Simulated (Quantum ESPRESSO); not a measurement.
# BeSe (F-43m) in Quantum ESPRESSO: equation of state, part 2 of 2

Quantum ESPRESSO 7.5. The steps go on from the part before.

### 5 Single point, PBE, 16.29 Å³/atom

pw.in reads:

```
&CONTROL
  calculation = 'scf'
  prefix = 'pwscf'
  outdir = './tmp'
  pseudo_dir = './pseudo'
  tstress = .true.
  disk_io = 'nowf'
/
&SYSTEM
  ibrav = 0
  nat = 2
  ntyp = 2
  ecutwfc = 55
  ecutrho = 440
  nbnd = 10
  occupations = 'smearing'
  smearing = 'fd'
  degauss = 0.00367493
/
&ELECTRONS
  conv_thr = 4d-10
  electron_maxstep = 120
  mixing_beta = 0.5
/
ATOMIC_SPECIES
Se    78.9710 Se_pbe_v1.uspp.F.UPF
Be     9.0122 be_pbe_v1.4.uspp.F.UPF
CELL_PARAMETERS angstrom
   0.0000000000    2.5350000000    2.5350000000
   2.5350000000    0.0000000000    2.5350000000
   2.5350000000    2.5350000000    0.0000000000
ATOMIC_POSITIONS crystal
Se     0.7500000000    0.7500000000    0.7500000000
Be     0.0000000000    0.0000000000    0.0000000000
K_POINTS automatic
9 9 9 0 0 0
```

Potentials or basis: SSSP 1.3 efficiency PBE.

On the command line:

```bash
> OMP_NUM_THREADS=1 mpirun -n 2 pw.x -nk 2 -in pw.in > pw.out
```

pw.out:

```text
This program is part of the open-source Quantum ESPRESSO suite
     for quantum simulation of materials; please cite
[... 13 lines left out ...]
     --------------------
     sticks:   dense  smooth     PW     G-vecs:    dense   smooth      PW
     Sum        1393     685    211                34327    12039    2085

     Using Slab Decomposition

     bravais-lattice index     =            0
     lattice parameter (alat)  =       6.7747  a.u.
     unit-cell volume          =     219.8672 (a.u.)^3
     number of atoms/cell      =            2
     number of atomic types    =            2
     number of electrons       =        10.00
     number of Kohn-Sham states=           10
     kinetic-energy cutoff     =      55.0000  Ry
     charge density cutoff     =     440.0000  Ry
     scf convergence threshold =      4.0E-10
     mixing beta               =       0.5000
     number of iterations used =            8  plain     mixing
     Exchange-correlation=  SLA  PW   PBX  PBC
                           (   1   4   3   4   0   0   0)

     celldm(1)=   6.774727  celldm(2)=   0.000000  celldm(3)=   0.000000
     celldm(4)=   0.000000  celldm(5)=   0.000000  celldm(6)=   0.000000

     crystal axes: (cart. coord. in units of alat)
               a(1) = (   0.000000   0.707107   0.707107 )
               a(2) = (   0.707107   0.000000   0.707107 )
               a(3) = (   0.707107   0.707107   0.000000 )

     reciprocal axes: (cart. coord. in units 2 pi/alat)
               b(1) = ( -0.707107  0.707107  0.707107 )
               b(2) = (  0.707107 -0.707107  0.707107 )
               b(3) = (  0.707107  0.707107 -0.707107 )

     PseudoPot. # 1 for Se read from file:
     Se_pbe_v1.uspp.F.UPF
     Pseudo is Ultrasoft + core correction, Zval =  6.0
     Generated by new atomic code, or converted to UPF format
     Using radial grid of  877 points,  6 beta functions with:
                l(1) =   0
                l(2) =   0
                l(3) =   1
                l(4) =   1
                l(5) =   2
                l(6) =   2
     Q(r) pseudized with  8 coefficients,  rinner =    1.300   1.300   1.300
                                                       1.300   1.300

     PseudoPot. # 2 for Be read from file:
     be_pbe_v1.4.uspp.F.UPF
     Pseudo is Ultrasoft, Zval =  4.0
     Generated by new atomic code, or converted to UPF format
     Using radial grid of  769 points,  6 beta functions with:
                l(1) =   0
                l(2) =   0
                l(3) =   0
                l(4) =   1
                l(5) =   1
                l(6) =   2
     Q(r) pseudized with 10 coefficients,  rinner =    1.000   1.000   1.000
                                                       1.000   1.000

     atomic species   valence    mass     pseudopotential
     Se                6.00    78.97100     Se( 1.00)
     Be                4.00     9.01220     Be( 1.00)

     24 Sym. Ops. (no inversion) found

   Cartesian axes

     site n.     atom                  positions (alat units)
         1        Se     tau(   1) = (   1.0606602   1.0606602   1.0606602  )
         2        Be     tau(   2) = (   0.0000000   0.0000000   0.0000000  )

     number of k points=    35  Fermi-Dirac smearing, width (Ry)=  0.0037
                       cart. coord. in units 2pi/alat
        k(    1) = (   0.0000000   0.0000000   0.0000000), wk =   0.0027435
        k(    2) = (   0.0785674   0.0785674  -0.0785674), wk =   0.0219479
        k(    3) = (   0.1571348   0.1571348  -0.1571348), wk =   0.0219479
        k(    4) = (   0.2357023   0.2357023  -0.2357023), wk =   0.0219479
        k(    5) = (   0.3142697   0.3142697  -0.3142697), wk =   0.0219479
        k(    6) = (   0.1571348   0.0000000  -0.0000000), wk =   0.0164609
[... 27 lines left out ...]
        k(   34) = (  -0.0000000  -0.4714045   0.6285394), wk =   0.0658436
        k(   35) = (  -0.0785674  -0.3928371   0.7071068), wk =   0.0658436

     Dense  grid:    34327 G-vectors     FFT dimensions: (  45,  45,  45)

     Smooth grid:    12039 G-vectors     FFT dimensions: (  32,  32,  32)

     Initial potential from superposition of free atoms

     starting charge       9.9998, renormalised to      10.0000
     Starting wfcs are    9 randomized atomic wfcs +    1 random wfcs

     Self-consistent Calculation

     iteration #  1     ecut=    55.00 Ry     beta= 0.50
     Davidson diagonalization with overlap
     ethr =  1.00E-02,  avg # of iterations =  4.7

     Threshold (ethr) on eigenvalues was too large:
     Diagonalizing with lowered threshold

     Davidson diagonalization with overlap
     ethr =  3.48E-04,  avg # of iterations =  1.6

     total energy              =     -71.96308556 Ry
     estimated scf accuracy    <       0.03528758 Ry

     iteration #  2     ecut=    55.00 Ry     beta= 0.50
     Davidson diagonalization with overlap
     ethr =  3.53E-04,  avg # of iterations =  1.2

     total energy              =     -71.96308811 Ry
     estimated scf accuracy    <       0.00574621 Ry

     iteration #  3     ecut=    55.00 Ry     beta= 0.50
     Davidson diagonalization with overlap
     ethr =  5.75E-05,  avg # of iterations =  3.2

     total energy              =     -71.96349028 Ry
     estimated scf accuracy    <       0.00009089 Ry

     iteration #  4     ecut=    55.00 Ry     beta= 0.50
     Davidson diagonalization with overlap
     ethr =  9.09E-07,  avg # of iterations =  7.5

     total energy              =     -71.96354000 Ry
     estimated scf accuracy    <       0.00000244 Ry

     iteration #  5     ecut=    55.00 Ry     beta= 0.50
     Davidson diagonalization with overlap
     ethr =  2.44E-08,  avg # of iterations =  4.7

     total energy              =     -71.96354191 Ry
     estimated scf accuracy    <       0.00000006 Ry

     iteration #  6     ecut=    55.00 Ry     beta= 0.50
     Davidson diagonalization with overlap
     ethr =  5.98E-10,  avg # of iterations =  5.3

     total energy              =     -71.96354203 Ry
     estimated scf accuracy    <          5.4E-09 Ry

     iteration #  7     ecut=    55.00 Ry     beta= 0.50
     Davidson diagonalization with overlap
     ethr =  5.38E-11,  avg # of iterations =  3.0

     End of self-consistent calculation

          k = 0.0000 0.0000 0.0000 (  1459 PWs)   bands (ev):

   -93.4636  -8.1399   5.9516   5.9516   5.9516  10.6500  10.9625  10.9625
    10.9625  18.2299

          k = 0.0786 0.0786-0.0786 (  1483 PWs)   bands (ev):

   -93.4636  -8.0101   4.8187   5.7677   5.7677  10.6843  11.2647  11.2647
    12.0889  17.7793

          k = 0.1571 0.1571-0.1571 (  1507 PWs)   bands (ev):

   -93.4636  -7.6467   2.8678   5.3813   5.3813  10.6044  11.8071  11.8071
    14.1295  17.2660

          k = 0.2357 0.2357-0.2357 (  1501 PWs)   bands (ev):

   -93.4636  -7.1490   1.1465   5.0300   5.0300  10.5132  12.0098  12.0098
    15.6504  18.3306

          k = 0.3143 0.3143-0.3143 (  1495 PWs)   bands (ev):

   -93.4636  -6.7466   0.1025   4.8340   4.8340  10.4565  11.9509  11.9509
    16.0583  19.4441

          k = 0.1571 0.0000-0.0000 (  1483 PWs)   bands (ev):

   -93.4636  -7.9668   5.0112   5.4099   5.4099  10.5060  11.7933  11.7933
    11.8189  16.4422

          k = 0.2357 0.0786-0.0786 (  1500 PWs)   bands (ev):

   -93.4636  -7.6806   3.4509   4.9523   5.1702  10.5714  11.8247  12.5376
    13.2595  16.0658

          k = 0.3143 0.1571-0.1571 (  1511 PWs)   bands (ev):

   -93.4636  -7.2218   1.7187   4.6200   4.7531  10.7618  11.9914  12.8591
    14.0531  17.4964

          k = 0.3928 0.2357-0.2357 (  1518 PWs)   bands (ev):

   -93.4636  -6.7683   0.4687   4.3342   4.5072  10.8073  11.9701  12.6883
    15.3778  18.2784

          k =-0.2357-0.3928 0.3928 (  1511 PWs)   bands (ev):
[... 79 lines left out ...]
          k = 0.3143 0.1571-0.0000 (  1509 PWs)   bands (ev):

   -93.4636  -7.3440   2.5483   3.9523   4.9508  10.7256  12.2829  13.0441
    13.4465  16.6306

          k = 0.3928 0.2357-0.0786 (  1517 PWs)   bands (ev):

   -93.4636  -6.8908   1.3421   3.3892   4.5284  11.1546  12.1598  13.4116
    14.1402  17.7234

          k =-0.2357-0.3928 0.5500 (  1511 PWs)   bands (ev):

   -93.4636  -6.5338   0.4916   3.2218   4.1810  11.3451  11.7786  13.9921
    15.3536  17.5581

          k = 0.4714 0.1571-0.0000 (  1512 PWs)   bands (ev):

   -93.4636  -6.7279   1.5221   3.1716   3.7477  10.0620  11.6790  14.0047
    15.7012  18.6959

          k =-0.1571-0.4714 0.6285 (  1519 PWs)   bands (ev):

   -93.4636  -6.3889   0.9929   2.5386   3.4335  10.5501  12.6401  13.6491
    16.1642  18.1339

          k =-0.0786-0.3928 0.5500 (  1521 PWs)   bands (ev):

   -93.4636  -6.2942   0.8969   2.1046   3.5560  10.9577  13.0322  14.8694
    15.2721  16.6067

          k = 0.0000-0.3143 0.4714 (  1519 PWs)   bands (ev):

   -93.4636  -6.5151   1.1262   2.3165   4.0086  11.5340  12.3239  13.7647
    15.6031  17.3799

          k =-0.0786-0.5500 0.7071 (  1525 PWs)   bands (ev):

   -93.4636  -6.2418   0.9184   2.7623   2.9352   9.5598  11.0651  15.8731
    17.2955  19.5644

          k =-0.0000-0.4714 0.6285 (  1519 PWs)   bands (ev):

   -93.4636  -6.1694   1.0967   1.9296   3.0538  10.2891  12.4378  15.1045
    15.8700  18.5962

          k =-0.0786-0.3928 0.7071 (  1525 PWs)   bands (ev):

   -93.4636  -6.1906   1.2279   1.9699   2.7566  11.8241  12.7553  13.4555
    15.1900  18.5712

     the Fermi energy is     7.4512 ev

!    total energy              =     -71.96354203 Ry
     estimated scf accuracy    <          5.2E-11 Ry
     smearing contrib. (-TS)   =      -0.00000000 Ry
     internal energy E=F+TS    =     -71.96354203 Ry

     The total energy is F=E-TS. E is the sum of the following terms:
     one-electron contribution =     -15.87588991 Ry
     hartree contribution      =       7.68080423 Ry
     xc contribution           =     -34.86663883 Ry
     ewald contribution        =     -28.90181752 Ry

     convergence has been achieved in   7 iterations

     Computing stress (Cartesian axis) and pressure

          total   stress  (Ry/bohr**3)                   (kbar)     P=       55.66
   0.00037836  -0.00000000  -0.00000000           55.66       -0.00       -0.00
  -0.00000000   0.00037836   0.00000000           -0.00       55.66        0.00
  -0.00000000   0.00000000   0.00037836           -0.00        0.00       55.66

=------------------------------------------------------------------------------=
   JOB DONE.
=------------------------------------------------------------------------------=
```

Run time: 4.5 s. Hardware: 2 MPI ranks of AMD EPYC 9R45 (Zen 5), shared host; peak memory 0.3 GiB.

What came out:

```
Free energy            : -979.1139 eV
Pressure               : 5.6 GPa
Band gap on the k mesh : 2.61 eV, indirect (least direct gap 4.70 eV)
```

Caveat: an odd mesh through Γ misses points on the zone boundary, where band edges often lie.

### 6 Single point, PBE, 16.62 Å³/atom

pw.in: that of step 5 with these lines changed.

```diff
@@ -28,5 +28,5 @@
 CELL_PARAMETERS angstrom
-   0.0000000000    2.5350000000    2.5350000000
-   2.5350000000    0.0000000000    2.5350000000
-   2.5350000000    2.5350000000    0.0000000000
+   0.0000000000    2.5517885687    2.5517885687
+   2.5517885687    0.0000000000    2.5517885687
+   2.5517885687    2.5517885687    0.0000000000
 ATOMIC_POSITIONS crystal
```

Potentials or basis: SSSP 1.3 efficiency PBE.

On the command line:

```bash
> OMP_NUM_THREADS=1 mpirun -n 2 pw.x -nk 2 -in pw.in > pw.out
```

Run time: 4.7 s. Hardware: 2 MPI ranks of AMD EPYC 9R45 (Zen 5), shared host; peak memory 0.28 GiB.

It converged, with:

```
Free energy            : -979.1328 eV
Pressure               : 3.7 GPa
Band gap on the k mesh : 2.65 eV, indirect (least direct gap 4.55 eV)
```

Caveat: an odd mesh through Γ misses points on the zone boundary, where band edges often lie.

### 7 Single point, PBE, 16.94 Å³/atom

pw.in: that of step 6 with these lines changed.

```diff
@@ -28,5 +28,5 @@
 CELL_PARAMETERS angstrom
-   0.0000000000    2.5517885687    2.5517885687
-   2.5517885687    0.0000000000    2.5517885687
-   2.5517885687    2.5517885687    0.0000000000
+   0.0000000000    2.5683590887    2.5683590887
+   2.5683590887    0.0000000000    2.5683590887
+   2.5683590887    2.5683590887    0.0000000000
 ATOMIC_POSITIONS crystal
```

On the command line:

```bash
> OMP_NUM_THREADS=1 mpirun -n 2 pw.x -nk 2 -in pw.in > pw.out
```

Run time: 4.7 s. Hardware: 2 MPI ranks of AMD EPYC 9R45 (Zen 5), shared host; peak memory 0.3 GiB.

The run converged. Its results:

* Free energy: -979.1445 eV
* Pressure: 2.1 GPa
* Band gap on the k mesh: 2.69 eV, indirect (least direct gap 4.40 eV)

Caveat: an odd mesh through Γ misses points on the zone boundary, where band edges often lie.

### 8 Single point, PBE, 17.27 Å³/atom

pw.in: that of step 7 with these lines changed.

```diff
@@ -28,5 +28,5 @@
 CELL_PARAMETERS angstrom
-   0.0000000000    2.5683590887    2.5683590887
-   2.5683590887    0.0000000000    2.5683590887
-   2.5683590887    2.5683590887    0.0000000000
+   0.0000000000    2.5847185048    2.5847185048
+   2.5847185048    0.0000000000    2.5847185048
+   2.5847185048    2.5847185048    0.0000000000
 ATOMIC_POSITIONS crystal
```

On the command line:

```bash
> OMP_NUM_THREADS=1 mpirun -n 2 pw.x -nk 2 -in pw.in > pw.out
```

Wall time 5.1 s (2 MPI ranks of AMD EPYC 9R45 (Zen 5), shared host); peak memory 0.3 GiB.

The run converged. Its results:

* Free energy: -979.1498 eV
* Pressure: 0.5 GPa
* Band gap on the k mesh: 2.73 eV, indirect (least direct gap 4.26 eV)

Caveat: an odd mesh through Γ misses points on the zone boundary, where band edges often lie.

### 9 Equation of state, PBE

Potentials or basis: SSSP 1.3 efficiency PBE.

No new run: the results of the series are fitted here.

Results:

- Equilibrium volume: 17.39 Å³/atom (rough: see the caveat)
- Bulk modulus: 75 GPa (rough)

Energy against volume, from the lowest point:
| volume (Å³/atom) | energy (meV/atom) |
| --- | --- |
| 15.313 | 71.38 |
| 15.639 | 48.98 |
| 15.965 | 31.31 |
| 16.290 | 17.94 |
| 16.616 | 8.50 |
| 16.942 | 2.62 |
| 17.268 | 0.00 |

Caveat: the minimum lies near or beyond the end of the volumes run.
